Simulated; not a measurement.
Relaxed bulk Ag₂F:

```xyz
3
Lattice="3.0460 0.0000 0.0000 -1.5230 2.6380 0.0000 0.0000 0.0000 5.7901" Properties=species:S:1:pos:R:3 pbc="T T T"
Ag    1.5230    0.8793    1.7836
Ag    0.0000    1.7586    4.0065
F     0.0000    0.0000    0.0000
```

Miller indices refer to the conventional cell of P-3m1 (No. 164), a = 3.046 Å, b = 3.046 Å, c = 5.790 Å, α = 90.00°, β = 90.00°, γ = 120.00°.

Consider the (001) slab of 6 planes, 9.4 Å thick with 15 Å of vacuum as cut; outer planes Ag (top) and Ag (bottom), all atoms relaxed.

Level of theory: DFT PBE, scalar-relativistic, plane waves, PAW. Cutoff 420 eV; k points 12×12×1 on the computed 6-atom cell (Γ-centred); Gaussian smearing, width 0.10 eV; no spin polarisation. A dipole correction removes the field between periodic images along c.

(1) Estimate the surface energy (mean of both faces).

(2) Predict the work function.

(3) The top two planes lie 1.784 Å apart in the bulk. How does relaxation change this?

Spin polarisation was left out, and a magnetic state may lie lower.

Results:

(1) 1.13 J/m².

(2) 5.02 eV.

(3) The spacing becomes 1.798 Å (+0.8 %).

Wall time of the runs, where recorded: PBE single point (2 runs, 3 to 6 atoms), 4.1 to 13 s each; PBE relaxation (6 atoms), 62 s; PBE cell relaxation (3 atoms), 89 s. They ran on one thread (processor not recorded). Each time covers all that its run computed. The program was a development build.
